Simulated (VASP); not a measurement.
Set up this calculation in VASP 6.6.1, as the native input.

| Item | Value |
| --- | --- |
| Task | single point |
| Functional | PBE |
| Potentials or basis | VASP PAW PBE potentials, release 64 (Zr_sv, Ru_pv) |
| Cutoff | 520 eV |
| k mesh | 14 × 14 × 14 |
| Occupations | gaussian, width 0.1 eV |
| Spin | no spin polarisation |
| Dipole correction | no |
| Further INCAR settings | ALGO = Normal; EDIFF = 1e-06; NBANDS = 20 |

The structure of ZrRu lies in POSCAR:

```
ZrRu
1.0
    3.2701263218      0.0000000000      0.0000000000
    0.0000000000      3.2701263218      0.0000000000
    0.0000000000      0.0000000000      3.2701263218
Zr Ru
1 1
Direct
    0.5000000000      0.5000000000      0.5000000000
    0.0000000000      0.0000000000      0.0000000000
```

The input as run:

INCAR

```
SYSTEM = ZrRu
PREC     = Accurate       ! precision mode
ENCUT    = 520            ! plane-wave cutoff, eV
EDIFF    = 1E-6           ! SCF threshold, eV
ISMEAR   = 0              ! smearing method
SIGMA    = 0.1            ! smearing width, eV
LREAL    = .FALSE.        ! projectors in reciprocal space
LASPH    = .TRUE.         ! aspherical terms in the spheres
NELM     = 100            ! most SCF steps
ALGO     = Normal         ! electronic algorithm
ISIF     = 2              ! what is computed and relaxed
LWAVE    = .FALSE.        ! write WAVECAR
LCHARG   = .FALSE.        ! write CHGCAR
GGA      = PE             ! functional
NBANDS   = 20             ! bands
```

KPOINTS

```
regular mesh
0
G
  14 14 14
  0 0 0
```

Potentials or basis: VASP PAW PBE potentials, release 64 (Zr_sv, Ru_pv).

Command:

```console
$ cat potpaw_PBE.64/Zr_sv/POTCAR potpaw_PBE.64/Ru_pv/POTCAR > POTCAR
$ mpirun -np 1 vasp_std > vasp.out
```

Results of the run:

```yaml
Pressure: 0.0 GPa
Band_gap_on_the_k_mesh: none (metal or under the smearing width)
```

Wall time 30 s on 1 thread of AMD EPYC 9R45 96-Core Processor (Zen 5) (shared host), peak memory 0.17 GiB.
